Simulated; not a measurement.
Structure: a 10-atom cell of B2O3 (Cmc2_1) from a materials database, at its r2SCAN minimum. It is orthorhombic, Cmc2_1 (No. 36); a = 7.808 Å, b = 4.617 Å, c = 4.132 Å in the conventional setting, 7.45 Å³ an atom. B is surrounded by 4 O at 1.38–1.51 Å; O is surrounded by 2 B at 1.38 Å; O is surrounded by 3 B at 1.49–1.51 Å.

The questions ask for values computed with a plane-wave code on this geometry. No spin polarisation and no zero-point or thermal motion.

(1) Is there a gap with r2SCAN, and of what kind?

(2) Estimate the gap with HSE06 on 6×6×6.

(3) How does the gap change from r2SCAN to PBE0 (6×6×6)?

Answers

(1) With r2SCAN the valence top lies at k = (-0.109, 0.109, 0.370) and the conduction bottom at Γ, 9.36 eV higher; the smallest vertical gap, at Γ, is 9.66 eV.

(2) The HSE06 gap is indirect, 10.63 eV (k = (-0.109, 0.109, 0.370) to Γ), below the direct gap of 10.89 eV at Γ. The gap differs by +1.27 eV from r2SCAN's.

(3) PBE0 gives an indirect gap of 11.40 eV, from k = (-0.109, 0.109, 0.370) to Γ; the least direct gap is 11.65 eV at Γ. The gap differs by +2.04 eV from r2SCAN's.

Where an edge lies off the special points, it is a point of the mesh or the k point where a search put PBE's edge or least direct gap, reused for the other functionals, whose own edges may lie a little apart.

Coordinates of k points refer to the reciprocal vectors of the primitive cell of the runs.

The meshes of the hybrids are coarse, so their gaps aren't converged to the digits shown.

PBE's own run along the path (8.65 eV) came before the search for the edges and missed one, so it isn't listed.

Wall-clock times with 10 atoms in the input: PBE band structure, 11 s; r2SCAN single point, 12 s; PBE relaxation, 40 s; r2SCAN relaxation, 59 s; HSE06 single point, 6 min; PBE0 single point, 7.6 min. They ran on 4 threads of AMD EPYC (Zen 3). Launch command: `dft run input.yaml --threads 4 --pin off --max-ram 6451MiB --backend cpu --events-out ev --progress --plain --runs-dir out`. The times give a sense of scale, and aren't a controlled comparison. The hosts were shared with other jobs. The program was a development build.
